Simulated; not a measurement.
# Compressing TiRh

Level of theory: DFT PBE, scalar-relativistic, plane waves, PAW. Run with 420 eV cutoff, 14×14×14 k-mesh, Gaussian smearing of 0.10 eV, no spin polarisation.

The relaxed crystal:

```yaml
crystal:
  lattice:
    - [3.10965, 0.00000, 0.00000]
    - [0.00000, 3.10965, 0.00000]
    - [0.00000, 0.00000, 3.10965]
  atoms:
    - { symbol: Ti, position: [0.50000, 0.50000, 0.50000] }
    - { symbol: Rh, position: [0.00000, 0.00000, 0.00000] }
```

Cell and atoms are relaxed at each pressure within the symmetry of the start, at zero temperature, so transitions that lower the symmetry aren't seen. The k-mesh given is that at zero pressure and may differ at others. a, b and c are the lengths of the cell vectors above.

| P (GPa) | V (Å³/atom) | V/V0 | a (Å) | b (Å) | c (Å) |
| --- | --- | --- | --- | --- | --- |
| -3 | 15.29 | 1.017 | 3.127 | 3.127 | 3.127 |
| 0 | 15.04 | 1.000 | 3.110 | 3.110 | 3.110 |
| 3 | 14.81 | 0.985 | 3.094 | 3.094 | 3.094 |
| 8 | 14.46 | 0.962 | 3.069 | 3.069 | 3.069 |
| 15 | 14.03 | 0.933 | 3.039 | 3.039 | 3.039 |
| 30 | 13.30 | 0.885 | 2.985 | 2.985 | 2.985 |
| 60 | 12.25 | 0.814 | 2.904 | 2.904 | 2.904 |

What bulk modulus and pressure derivative fit these points?

A third-order Birch–Murnaghan fit gives B0 = 188 GPa and B0' = 4.3.

Cost: 7 of the runs behind this (inputs of 2 atoms) took 8.9 to 19 s of wall time each (median 17 s), on 1 to 2 threads of Arm Neoverse V1 (where recorded). Among them: PBE cell relaxation, 8.9 s on 2 threads. Some hosts were shared, so the times are rough. The program was a development build.
